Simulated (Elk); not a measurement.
**FeSi2: computed DOS**

```
Fe Si
1.0
     2.67941    0.00000    0.00000
     0.00000    2.67941    0.00000
     0.00000    0.00000    5.10487
Fe Si
1 2
Cartesian
  0.0000 0.0000 0.0000
  1.3397 1.3397 3.7194
  1.3397 1.3397 1.3855
```

Structure from Materials Project entry mp-20738 (possibly hypothetical), not relaxed further.

Spin polarisation is left out, and whether a magnetic state lies lower isn't shown here.

All numbers below come from Elk 11.2.3 with local patches, DFT, PBE, all-electron APW+lo, Dirac cores, scalar-relativistic bands.

The runs use a Γ-centred 11×11×6 k mesh, Fermi–Dirac smearing of 0.0544 eV, R·Kmax = 8 on the mean sphere radius, lmax = 10, no spin polarisation; local orbitals for empty d or f shells were added to the species files; no run of a second program bears this one out, and levels, gaps and moments can depend on Elk's basis and start.

(1) Which of the resolved shells contributes most within 0.3 eV of the Fermi level?

(2) Where is the centre of the filled Fe d states between -15 eV and the top of the filled states?

(3) Tabulate the density of states.

Results:

(1) Fe d, with 72 % of all states there; Si p follows with 6 %.

(2) -2.66 eV from the Fermi level.

(3) States per eV and cell, averaged over 0.4 eV, from -12.8 to 6.6 eV, with energies (bin centres) from the Fermi level; empty bins are left out. The partial columns, the largest 4 alone, are parts inside the muffin-tin spheres by angular momentum, or the part between the spheres (interstitial), summed over atoms of an element.
```json
{"E (eV)": "-12.7", "total": "0.31", "interstitial": "0.17", "Fe d": "0.00", "Si p": "0.01", "Si s": "0.10"}
{"E (eV)": "-12.4", "total": "0.34", "interstitial": "0.19", "Fe d": "0.00", "Si p": "0.01", "Si s": "0.11"}
{"E (eV)": "-12.0", "total": "0.39", "interstitial": "0.21", "Fe d": "0.00", "Si p": "0.01", "Si s": "0.12"}
{"E (eV)": "-11.6", "total": "0.45", "interstitial": "0.25", "Fe d": "0.00", "Si p": "0.02", "Si s": "0.14"}
{"E (eV)": "-11.2", "total": "0.51", "interstitial": "0.28", "Fe d": "0.01", "Si p": "0.02", "Si s": "0.16"}
{"E (eV)": "-10.8", "total": "0.57", "interstitial": "0.30", "Fe d": "0.01", "Si p": "0.03", "Si s": "0.18"}
{"E (eV)": "-10.4", "total": "0.66", "interstitial": "0.35", "Fe d": "0.01", "Si p": "0.03", "Si s": "0.21"}
{"E (eV)": "-10.1", "total": "0.78", "interstitial": "0.40", "Fe d": "0.02", "Si p": "0.04", "Si s": "0.26"}
{"E (eV)": "-9.7", "total": "0.80", "interstitial": "0.41", "Fe d": "0.03", "Si p": "0.04", "Si s": "0.26"}
{"E (eV)": "-9.3", "total": "0.77", "interstitial": "0.39", "Fe d": "0.04", "Si p": "0.05", "Si s": "0.24"}
{"E (eV)": "-8.9", "total": "0.76", "interstitial": "0.37", "Fe d": "0.05", "Si p": "0.05", "Si s": "0.23"}
{"E (eV)": "-8.5", "total": "0.76", "interstitial": "0.36", "Fe d": "0.07", "Si p": "0.05", "Si s": "0.23"}
{"E (eV)": "-8.1", "total": "0.74", "interstitial": "0.34", "Fe d": "0.10", "Si p": "0.06", "Si s": "0.21"}
{"E (eV)": "-7.7", "total": "0.69", "interstitial": "0.32", "Fe d": "0.10", "Si p": "0.07", "Si s": "0.16"}
{"E (eV)": "-7.4", "total": "0.64", "interstitial": "0.31", "Fe d": "0.09", "Si p": "0.08", "Si s": "0.12"}
{"E (eV)": "-7.0", "total": "0.69", "interstitial": "0.34", "Fe d": "0.10", "Si p": "0.10", "Si s": "0.10"}
{"E (eV)": "-6.6", "total": "0.73", "interstitial": "0.37", "Fe d": "0.11", "Si p": "0.13", "Si s": "0.08"}
{"E (eV)": "-6.2", "total": "0.85", "interstitial": "0.43", "Fe d": "0.13", "Si p": "0.16", "Si s": "0.06"}
{"E (eV)": "-5.8", "total": "1.00", "interstitial": "0.51", "Fe d": "0.17", "Si p": "0.20", "Si s": "0.05"}
{"E (eV)": "-5.4", "total": "1.25", "interstitial": "0.62", "Fe d": "0.26", "Si p": "0.25", "Si s": "0.04"}
{"E (eV)": "-5.0", "total": "1.44", "interstitial": "0.68", "Fe d": "0.34", "Si p": "0.29", "Si s": "0.03"}
{"E (eV)": "-4.7", "total": "1.96", "interstitial": "0.88", "Fe d": "0.54", "Si p": "0.38", "Si s": "0.04"}
{"E (eV)": "-4.3", "total": "1.98", "interstitial": "0.82", "Fe d": "0.64", "Si p": "0.35", "Si s": "0.04"}
{"E (eV)": "-3.9", "total": "2.11", "interstitial": "0.79", "Fe d": "0.85", "Si p": "0.32", "Si s": "0.04"}
{"E (eV)": "-3.5", "total": "2.13", "interstitial": "0.74", "Fe d": "0.93", "Si p": "0.30", "Si s": "0.03"}
{"E (eV)": "-3.1", "total": "1.63", "interstitial": "0.57", "Fe d": "0.65", "Si p": "0.27", "Si s": "0.05"}
{"E (eV)": "-2.7", "total": "2.26", "interstitial": "0.68", "Fe d": "1.13", "Si p": "0.28", "Si s": "0.05"}
{"E (eV)": "-2.3", "total": "2.69", "interstitial": "0.68", "Fe d": "1.62", "Si p": "0.24", "Si s": "0.03"}
{"E (eV)": "-2.0", "total": "3.29", "interstitial": "0.65", "Fe d": "2.34", "Si p": "0.17", "Si s": "0.01"}
{"E (eV)": "-1.6", "total": "2.59", "interstitial": "0.41", "Fe d": "2.00", "Si p": "0.09", "Si s": "0.01"}
{"E (eV)": "-1.2", "total": "2.49", "interstitial": "0.39", "Fe d": "1.90", "Si p": "0.10", "Si s": "0.01"}
{"E (eV)": "-0.8", "total": "1.70", "interstitial": "0.38", "Fe d": "1.11", "Si p": "0.10", "Si s": "0.02"}
{"E (eV)": "-0.4", "total": "0.65", "interstitial": "0.17", "Fe d": "0.39", "Si p": "0.04", "Si s": "0.01"}
{"E (eV)": "0.0", "total": "0.95", "interstitial": "0.18", "Fe d": "0.69", "Si p": "0.05", "Si s": "0.01"}
{"E (eV)": "0.4", "total": "1.96", "interstitial": "0.35", "Fe d": "1.39", "Si p": "0.14", "Si s": "0.03"}
{"E (eV)": "0.7", "total": "1.34", "interstitial": "0.28", "Fe d": "0.84", "Si p": "0.12", "Si s": "0.05"}
{"E (eV)": "1.1", "total": "0.61", "interstitial": "0.19", "Fe d": "0.26", "Si p": "0.09", "Si s": "0.03"}
{"E (eV)": "1.5", "total": "0.96", "interstitial": "0.29", "Fe d": "0.37", "Si p": "0.10", "Si s": "0.14"}
{"E (eV)": "1.9", "total": "1.65", "interstitial": "0.52", "Fe d": "0.62", "Si p": "0.17", "Si s": "0.22"}
{"E (eV)": "2.3", "total": "1.76", "interstitial": "0.63", "Fe d": "0.57", "Si p": "0.22", "Si s": "0.19"}
{"E (eV)": "2.7", "total": "1.60", "interstitial": "0.59", "Fe d": "0.47", "Si p": "0.21", "Si s": "0.17"}
{"E (eV)": "3.1", "total": "1.56", "interstitial": "0.61", "Fe d": "0.41", "Si p": "0.21", "Si s": "0.13"}
{"E (eV)": "3.4", "total": "1.62", "interstitial": "0.67", "Fe d": "0.38", "Si p": "0.24", "Si s": "0.10"}
{"E (eV)": "3.8", "total": "1.77", "interstitial": "0.74", "Fe d": "0.38", "Si p": "0.29", "Si s": "0.11"}
{"E (eV)": "4.2", "total": "1.63", "interstitial": "0.68", "Fe d": "0.32", "Si p": "0.29", "Si s": "0.10"}
{"E (eV)": "4.6", "total": "1.39", "interstitial": "0.58", "Fe d": "0.24", "Si p": "0.27", "Si s": "0.10"}
{"E (eV)": "5.0", "total": "1.34", "interstitial": "0.59", "Fe d": "0.20", "Si p": "0.26", "Si s": "0.09"}
{"E (eV)": "5.4", "total": "1.41", "interstitial": "0.63", "Fe d": "0.19", "Si p": "0.29", "Si s": "0.08"}
{"E (eV)": "5.8", "total": "1.52", "interstitial": "0.68", "Fe d": "0.19", "Si p": "0.33", "Si s": "0.07"}
{"E (eV)": "6.1", "total": "1.46", "interstitial": "0.67", "Fe d": "0.17", "Si p": "0.31", "Si s": "0.07"}
{"E (eV)": "6.5", "total": "1.44", "interstitial": "0.66", "Fe d": "0.15", "Si p": "0.31", "Si s": "0.07"}
```

Run time: the Elk run behind this (3 atoms in its input) took 2.8 min (wall time) on one thread of Arm Neoverse N1. Command: `OMP_NUM_THREADS=1 elk`. The host was shared with other jobs, which can slow a run.
